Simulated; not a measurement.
## A vibration from a frozen displacement in Al3Ni2

These are results of DFT PBEsol, scalar-relativistic, plane waves, PAW, not measurements. The runs took a 420 eV cutoff, a Γ-centred 12×12×10 mesh and Gaussian smearing (0.15 eV). No spin polarisation. A magnetic state may lie lower. Energies are free energies at this smearing, counted from the undisturbed cell; pressure is positive in compression.

The undisturbed cell (relaxed at this level):

```
Al Ni
1.0
     4.00314    0.00000    0.00000
    -2.00157    3.46682    0.00000
     0.00000    0.00000    4.85946
Al Ni
3 2
Direct
  0.00000 0.00000 0.00000
  0.33333 0.66667 0.64778
  0.66667 0.33333 0.35222
  0.33333 0.66667 0.14557
  0.66667 0.33333 0.85443
```

Atom 2 (Al) is moved by x along the Cartesian unit vector (0.000, 0.000, 1.000); the cell and all other atoms stay fixed. The cell's volume is 67.44 Å³; the moved atoms weigh 26.982 u together and the others 171.350 u.

| x (Å) | ΔE (meV/cell) | total force on the moved atoms along the move (eV/Å) | pressure (GPa) |
| --- | --- | --- | --- |
| -0.1000 | 56.45 | 1.1424 | 0.0107 |
| -0.0800 | 35.93 | 0.9090 | -0.0487 |
| -0.0600 | 20.07 | 0.6780 | -0.0776 |
| -0.0200 | 2.12 | 0.2200 | -0.0445 |
| 0.0000 | 0.00 | -0.0083 | 0.0172 |
| 0.0400 | 9.49 | -0.4671 | 0.2300 |
| 0.0800 | 37.47 | -0.9336 | 0.5632 |
| 0.1000 | 58.51 | -1.1715 | 0.7748 |

Task: What frequency belongs to this motion?

Result: The force constant is k = −dF/dx = 11.433 eV/Å², from the parabola through x = -0.0200, 0 and 0.0400. In every cell the moved atoms swing against the rest, so the mass is μ = m₁m₂/(m₁ + m₂) = 23.311 u, and ν̃ = 521.5 cm⁻¹ × √(|k|/μ) = 365 cm⁻¹. The pattern needn't be a normal mode: ν̃² is then a weighted mean of the squared nonzero frequencies at the zone centre of this cell, so it lies between the lowest and the highest of them.

Task: How far does the harmonic law reach?

Result: At x = -0.100 Å, kx²/2 = 57.17 meV against the computed 56.45 meV (-1.3 %): the well is still close to harmonic there.

In a metal these slopes depend on the k mesh and the smearing.

Time and hardware: 8 of the runs behind this (PBEsol single point; inputs of 5 atoms) took 22 to 33 s of wall time each (median 23 s), on one thread of Arm Neoverse V2. Launch command: `dft run input.yaml --threads 1 --pin off --max-ram 2560MiB --backend cpu --events-out ev --progress --plain --runs-dir out`. The hosts were shared with other jobs. The program was a development build.
